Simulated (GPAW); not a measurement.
TePb:

```
CELL_PARAMETERS angstrom
0.00000 3.23100 3.23100
3.23100 0.00000 3.23100
3.23100 3.23100 0.00000
ATOMIC_POSITIONS crystal
Pb 0.00000 0.00000 0.00000
Te 0.50000 0.50000 0.50000
```

* Program: GPAW 26.7.0
* Task: relaxation of cell and atoms
* Functional: PBEsol
* Dispersion: D3(BJ)
* Potentials or basis: PAW data sets generated in the run's folder for this functional
* Cutoff: 600 eV
* Basis: pw
* k mesh: 7 × 7 × 7
* Occupations: fermi-dirac, width 0.05 eV
* Spin: no spin polarisation

At the start: pressure -2.6 GPa; volume 33.73 Å³/atom.

Q: How do energy, volume and symmetry change on relaxing?

A: Over 3 steps the energy falls by 16.8 meV/atom and the volume is 31.63 Å³/atom (-6.2 %); space group Fm-3m (No. 225, to 0.05 Å).

The path:
| step | energy change (eV) | largest force (eV/Å) | pressure (GPa) | volume (Å³) |
| --- | --- | --- | --- | --- |
| 1 | 0.0000 | 0.0000 | -2.62 | 67.46 |
| 2 | -0.0118 | 0.0000 | -2.16 | 66.67 |
| 3 | -0.0336 | 0.0000 | 0.21 | 63.27 |

Final structure:
```
Pb Te
1.0
     0.00000    3.16265    3.16265
     3.16265    0.00000    3.16265
     3.16265    3.16265    0.00000
Pb Te
1 1
Direct
  0.00000 0.00000 0.00000
  0.50000 0.50000 0.50000
```

Caveat: the real-space grid changes only in steps as the cell moves.

Run time: the PBEsol+D3(BJ) cell relaxation behind this (2 atoms in its input) took 50 s on one thread of Arm Neoverse V2. The host was shared with other jobs, which can slow a run.
